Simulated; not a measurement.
A run of the program is set up as follows.

The input input.yaml:

```yaml
crystal:
  lattice:
    - [3.88511099, 0.0, 0.0]
    - [0.0, 3.88511099, 0.0]
    - [0.0, 0.0, 3.88511099]
  atoms:
    - { symbol: Ru, position: [0.5, 0.0, 0.5] }
    - { symbol: Ru, position: [0.5, 0.5, 0.0] }
    - { symbol: Ru, position: [0.0, 0.5, 0.5] }
    - { symbol: Nb, position: [0.0, 0.0, 0.0] }
hamiltonian:
  xc: pbe
  pseudopotentials: { kind: paw }
  dispersion: d3bj
kpoints:
  mp_grid: { grid: [7, 7, 7] }
scf:
  occupations: { method: fermi_dirac, width: 0.05 }
output:
  forces: true
  stress: true
  eigenvalues: true
relax:
  f_tol: 0.01
  max_steps: 40
  cell: { stress_tol: 0.05 }
```

Potentials or basis: built-in PAW.

Command:

```sh
$ dft run input.yaml --threads 2 --pin off --max-ram 5632MiB --backend cpu --events-out ev --progress --plain --runs-dir out
```

Estimate the relaxed cell.

a = 3.859 Å, b = 3.859 Å, c = 3.859 Å, α = 90.00°, β = 90.00°, γ = 90.00°.

Estimate the space group after relaxing (to 0.05 Å).

Pm-3m (No. 221).

Estimate the relaxed volume.

14.36 Å³/atom.

Predict the band gap on the k mesh.

none (metal or under the smearing width).

Final structure:
```
Ru Nb
1.0
     3.85878    0.00000    0.00000
     0.00000    3.85878    0.00000
     0.00000    0.00000    3.85878
Ru Nb
3 1
Direct
  0.50000 0.00000 0.50000
  0.50000 0.50000 0.00000
  0.00000 0.50000 0.50000
  0.00000 0.00000 0.00000
```

Caveat: pairwise dispersion overbinds metals, which lowers pressure and volume.

The PBE+D3(BJ) cell relaxation behind this (4 atoms in its input) took 7.4 s of wall time on 2 threads of Arm Neoverse V1, with a peak memory of 0.36 GiB. The host was shared with other jobs. The program was a development build.
